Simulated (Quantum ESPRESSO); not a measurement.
TbO2 under changes of volume

One of the cells (11.853 Å³/atom); the others are scaled copies at fixed shape and fractional positions:

```
CELL_PARAMETERS angstrom
0.00000 2.61000 2.61000
2.61000 0.00000 2.61000
2.61000 2.61000 0.00000
ATOMIC_POSITIONS crystal
Tb 0.00000 0.00000 0.00000
O 0.75000 0.75000 0.75000
O 0.25000 0.25000 0.25000
```

- Program: Quantum ESPRESSO 7.5
- Functional: PBEsol
- Potentials or basis: SSSP 1.3 efficiency PBE
- Cutoff: 748 eV
- Density cutoff: 5987 eV
- k mesh: 9 × 9 × 9
- Occupations: fermi-dirac, width 0.05 eV
- Spin: collinear spin, ferromagnetic start
- Starting moments: [6.0, 0.0, 0.0] μB

```csv
volume (Å³/atom),energy over the lowest point (meV/atom),pressure (GPa),gap on the mesh (eV)
11.142,64.07,20.9,0.32
11.379,36.95,15.3,0.30
11.616,17.77,10.3,0.29
11.853,5.70,5.7,0.28
12.090,0.00,1.7,0.27
12.327,?,?,?
12.564,5.18,-5.3,0.26
```

What does the run at 12.327 Å³/atom give?

Energy over the lowest point 0.04 meV/atom; pressure -2.0 GPa; gap on the mesh 0.27 eV.

Worked out: A Birch-Murnaghan fit of order 3 (a polynomial in V^(-2/3)) to the other rows has its minimum at 12.21 Å³/atom with B0 = V·E''(V) = 189 GPa and B' = 4.6. It gives 0.02 meV/atom at 12.327 Å³/atom, against the run's 0.04, and -dE/dV = -1.8 GPa, against -2.0. A straight line through the other rows of the gap, of slope -0.487 eV per unit of ln V, gives 0.26 eV, against the run's 0.27.

Energies are extrapolated to zero smearing.

Caveats: the potentials were made for another functional, which shifts forces and pressure; the magnetic or orbital state may not be the lowest; spin-orbit coupling is left out, which moves the levels of the heavy elements; an odd mesh through Γ misses points on the zone boundary, where band edges often lie; without U or exact exchange the f levels are misplaced, which can close gaps and shift moments and volumes.

Run times: 7 timed runs behind this (PBEsol single point; inputs of 3 atoms) took 87 s to 2.2 min of wall time each (median 1.7 min), on 2 MPI ranks of Arm Neoverse V2. Launch command: `OMP_NUM_THREADS=1 mpirun -n 2 pw.x -nk 2 -in pw.in > pw.out`. The hosts were shared with other jobs.
